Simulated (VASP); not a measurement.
MgTe:

```
Te Mg
1.0
     4.52000    0.00000    0.00000
    -2.26000    3.91443    0.00000
     0.00000    0.00000    7.33000
Te Mg
2 2
Direct
  0.66667 0.33333 0.88500
  0.33333 0.66667 0.38500
  0.66667 0.33333 0.50000
  0.33333 0.66667 0.00000
```

| Item | Value |
| --- | --- |
| Program | VASP 6.6.1 |
| Task | relaxation of cell and atoms |
| Functional | optPBE-vdW |
| Potentials or basis | VASP PAW PBE potentials, release 64 (Te, Mg) |
| Cutoff | 600 eV |
| k mesh | 7 × 7 × 4 |
| Occupations | gaussian, width 0.05 eV |
| Spin | no spin polarisation |

At the start: pressure 2.5 GPa; volume 32.42 Å³/atom.

Q: How do energy, volume and symmetry change on relaxing?

A: Over 9 steps the energy falls by 19.0 meV/atom and the volume is 34.51 Å³/atom (+6.4 %); space group P6_3mc (No. 186, to 0.05 Å).

The path:
| step | energy change (eV) | largest force (eV/Å) | pressure (GPa) | volume (Å³) |
| --- | --- | --- | --- | --- |
| 1 | 0.0000 | 0.2465 | 2.50 | 129.69 |
| 2 | -0.0694 | 0.0682 | -0.36 | 139.42 |
| 3 | -0.0707 | 0.0876 | -0.04 | 138.13 |
| 4 | -0.0707 | 0.0850 | -0.07 | 138.30 |
| 5 | -0.0722 | 0.0627 | -0.05 | 138.20 |
| 6 | -0.0746 | 0.0076 | 0.03 | 137.91 |
| 7 | -0.0747 | 0.0260 | 0.05 | 137.84 |
| 8 | -0.0758 | 0.0128 | 0.03 | 137.94 |
| 9 | -0.0760 | 0.0011 | 0.00 | 138.03 |

Final structure:
```
Te Mg
1.0
     4.60284    0.00000    0.00000
    -2.30142    3.98618    0.00000
     0.00000    0.00000    7.52281
Te Mg
2 2
Direct
  0.66667 0.33333 0.88017
  0.33333 0.66667 0.38017
  0.66667 0.33333 0.50483
  0.33333 0.66667 0.00483
```

Caveat: the PAW data sets were made with another functional, which shifts forces and pressure a little.

Cost: the optPBE-vdW cell relaxation behind this (4 atoms in its input) needed 11 min of wall time on one MPI rank of Intel Xeon Platinum 8488C (Sapphire Rapids). The host was shared with other jobs, which can slow a run.
